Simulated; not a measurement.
Au:

```
Au
1.0
     0.00000    2.03500    2.03500
     2.03500    0.00000    2.03500
     2.03500    2.03500    0.00000
Au
1
Direct
  0.00000 0.00000 0.00000
```

Base run:

```yaml
Program: an electronic-structure code
Functional: r2SCAN
Potentials_or_basis: all-electron LAPW, scalar-relativistic
Cutoff: 249 eV (chosen from the basis error)
Basis_error_allowed: 0.001 eV/atom
k_mesh: 11 × 11 × 11
Occupations: fermi-dirac, width 0.05 eV
Spin: no spin polarisation
```

Its results: pressure 6.8 GPa.

Task: After a change of settings the same cell gave: pressure 1.7 GPa. Which change was it?
A. functional from r2SCAN to PBEsol
B. functional from r2SCAN to PBE
C. functional from r2SCAN to LDA

Result: A.

Time and hardware: 4 timed runs behind this took 8 to 11 s of wall time each, on one thread of Arm Neoverse V2. The hosts were shared, so the times are rough. The program was a development build.
